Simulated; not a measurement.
Ti3In:

```
In Ti
1.0
    -2.04427    2.04427    4.36737
     2.04427   -2.04427    4.36737
     2.04427    2.04427   -4.36737
In Ti
1 3
Direct
  0.00000 0.00000 0.00000
  0.50000 0.50000 0.00000
  0.25000 0.75000 0.50000
  0.75000 0.25000 0.50000
```

The cell comes from a database or a generator and needn't be the stable form of this composition.

Below is the output of the program for this cell. Logs are shortened: lines on timing, memory, paths and dates and some standing lists are left out, and cuts for length are marked.

```text
Warning: RAYON_NUM_THREADS=2 ignored (pool sized by the plan → 2); use --threads N
Engine: dft, aarch64-unknown-linux-gnu
Pseudopotentials: kind: paw
Pseudopotential: In, paw, valence charge 13, recommended cutoff 420 eV (normal), In.paw
Pseudopotential: Ti, paw, valence charge 12, recommended cutoff 420 eV (normal), Ti.paw
Functional definition: SPW92
  exchange = slater_x
  correlation = pw_c
Crystal: 4 atoms, lattice volume = 73.006 Å³
Basis set: ecut = 420 eV, 1403 PW (Γ)
Bands: 30, of which v1, the nominal top of the filled ones, is band 25 counted from 1 (24 counted from 0)
Symmetry: 16 space group operations
Space group: I4/mmm (ITA 139), of the structure as read, at distance tolerance 4.2e-5 Å
k-points: 75 of 729
Non-local potential: In, projectors of the file, l = 0: 2, l = 1: 2, l = 2: 2, l = 3: 2
Non-local potential: Ti, projectors of the file, l = 0: 3, l = 1: 2, l = 2: 3, l = 3: 1
PAW form: soft (Blöchl's): semilocal exchange-correlation on the pseudo side does not see the compensation charge
PAW frozen core: In, regenerated for the run's functional, and the local potential with it (the file was generated under x = pbe(κ = 0.804, μ = 0.2195149727645171), c = pbe(β = 0.06672455060314922))
PAW frozen core: Ti, regenerated for the run's functional, and the local potential with it (the file was generated under x = pbe(κ = 0.804, μ = 0.2195149727645171), c = pbe(β = 0.06672455060314922))
PAW one-centre angular grid: In, 590 points (default); XC on 64 Gauss nodes
PAW one-centre angular grid: Ti, 590 points (default); XC on 64 Gauss nodes
Initial density: superposition of atomic densities (neutral atoms: chi_scale 0, normalization atom), corrected by the library's trained network
Initial wavefunctions: pseudopotential atomic-orbital guess
Functional: x = slater, c = lda
SCF iter   1: F=—  HF=-12808.694790 eV  |F-HF|=—  |Δ(HF+E_count)|=         —  Δρ=9.63e-3  dr2=6.50e-2  ethr=1.77e-3  ⟨swp⟩=4.9  Hψ=9356  notcnv=0
[... 80 lines left out ...]
Fermi energy:    14.225843 eV
--- Per-component energies (eV) ---
  E_band       = -398.582362
  E_kinetic    = 1068.376155
  E_local      = -3203.958822  (includes V_loc(G=0)·N_el)
  E_nonlocal   = 406.101685
  E_hartree    = 1310.040031
  E_xc         = -507.194961
  E_vxc        = -470.740596  (∫ρ·V_xc dr)
  E_paw        = -7012.327042  (= ΣΔE_a)
  E_vpaw       = -818.441138  (= ΣTr[D̂ρ^β])
  E_aug_tail   = 0.000338  (compensation charges beyond the density's cutoff)
  E_ewald      = -4871.115854
  E_core_change = 1.262387  (= ΣΔE_core)
  E_smearing   = -0.028889  (= −TS)
  E_closure    = -0.000000  (closes the sum)
  Σ components = -12808.844973   (vs F -12808.844973, Δ=0.00e0)
--- Forces (eV/Å), atoms counted from 1 ---
  atom   1  In    -0.00000000     0.00000000     0.00000000
  atom   2  Ti     0.00000000     0.00000000    -0.00000000
  atom   3  Ti    -0.00000000    -0.00000000    -0.00000000
  atom   4  Ti     0.00000000     0.00000000     0.00000000
  max |Σ_I F_I| component: 7.81e-18 eV/Å
--- Stress (GPa, compression-positive) ---
       -0.018462       0.000000      -0.000000
        0.000000      -0.018462       0.000000
       -0.000000       0.000000      -0.022759
  P = ⅓ Tr σ = -0.0199 GPa (-0.199 kbar)
--- Band table (eV; the first three rows and the last of 75) ---
  k-point 0: bands = ["-41.8525", "-41.7256", "-41.6415", "-18.6078", "-18.4876", "-18.4876", "-18.4761", "-18.4761", "-18.3230", "-18.0888", "-18.0283", "-18.0283", "0.1410", "0.1464", "0.1877", "0.2194", "0.2194", "5.8283", "11.9163", "11.9732", "13.0084", "13.0084", "13.2760", "13.9991", "14.5720", "14.5720", "14.8336", "15.9022", "16.0930", "16.1209"]
  k-point 1: bands = ["-41.8468", "-41.7237", "-41.6488", "-18.6029", "-18.5132", "-18.4907", "-18.4787", "-18.4213", "-18.3041", "-18.0924", "-18.0892", "-18.0243", "0.1482", "0.1658", "0.2006", "0.2135", "0.2197", "6.0850", "12.0487", "12.1025", "12.4816", "12.9393", "13.4785", "14.1534", "14.3403", "14.3488", "14.6698", "15.8619", "16.1287", "16.2251"]
  k-point 2: bands = ["-41.8331", "-41.7182", "-41.6671", "-18.6044", "-18.5642", "-18.4972", "-18.4668", "-18.2809", "-18.2697", "-18.2410", "-18.1060", "-18.0145", "0.1513", "0.1979", "0.2135", "0.2181", "0.2287", "6.8015", "11.3912", "12.4135", "12.6366", "12.8108", "13.7078", "13.7934", "13.9950", "14.4462", "14.5565", "15.8032", "15.8779", "16.3627"]
  k-point 74: bands = ["-41.8114", "-41.7631", "-41.6455", "-18.6044", "-18.5985", "-18.4434", "-18.3374", "-18.3324", "-18.3202", "-18.2773", "-18.0547", "-18.0455", "0.1288", "0.1501", "0.1947", "0.1987", "0.2017", "7.1929", "9.6447", "11.9702", "12.7268", "13.2414", "13.2453", "13.6250", "14.6051", "14.7026", "15.2121", "16.1863", "16.2327", "16.4335"]
--- Relaxed structure (5 steps of the walk, 5 accepted, 1 SCFs on fresh bases) ---
  F+E_penalty+E_count = -12808.84497255 eV   max|allowed force component| = 1.388e-17 eV/Å   (the final SCF, on the basis selected at the relaxed cell)
  cell:  # Å, volume = 67.4098 Å³
    - [-1.9885555691645491, 1.988555569164549, 4.261748605489749]
    - [1.9885555691645491, -1.988555569164549, 4.261748605489749]
    - [1.9885555691645491, 1.988555569164549, -4.261748605489749]
  atoms:
    - { symbol: In, position: [2.779631086278763e-36, -6.383058458936769e-35, -6.587419119304262e-35] }
    - { symbol: Ti, position: [0.5, 0.5, 4.54037691086523e-35] }
    - { symbol: Ti, position: [0.25, 0.75, 0.49999999999999994] }
    - { symbol: Ti, position: [0.75, 0.25, 0.5] }
```

Write the input and the command behind it.

Relaxation of cell and atoms with LDA, no spin polarisation. The files as run (others can give the same):

input.yaml
```yaml
crystal:
  lattice:
    - [-2.04427, 2.04427, 4.367369]
    - [2.04427, -2.04427, 4.367369]
    - [2.04427, 2.04427, -4.367369]
  atoms:
    - { symbol: In, position: [0.0, 0.0, 0.0] }
    - { symbol: Ti, position: [0.5, 0.5, 0.0] }
    - { symbol: Ti, position: [0.25, 0.75, 0.5] }
    - { symbol: Ti, position: [0.75, 0.25, 0.5] }
hamiltonian:
  xc: lda
  pseudopotentials: { kind: paw }
kpoints:
  mp_grid: { grid: [9, 9, 9] }
scf:
  occupations: { method: fermi_dirac, width: 0.05 }
output:
  forces: true
  stress: true
  eigenvalues: true
relax:
  f_tol: 0.01
  max_steps: 40
  cell: { stress_tol: 0.05 }
```

Potentials or basis: built-in PAW.
Command:
```sh
$ dft run input.yaml --threads 2 --pin off --max-ram 5632MiB --backend cpu --events-out ev --progress --plain --runs-dir out
```

Caveat: the plane-wave basis is chosen anew once the cell has moved, so the energies of steps on either side of that aren't comparable; the PAW data sets come from PBE, with cores solved anew for the run's functional, which leaves a small shift of forces and pressure.

Run time: the LDA cell relaxation behind this (4 atoms in its input) took 27 s on 2 threads of Arm Neoverse V2, with a peak memory of 0.44 GiB. The host was shared, and the program was a development build.
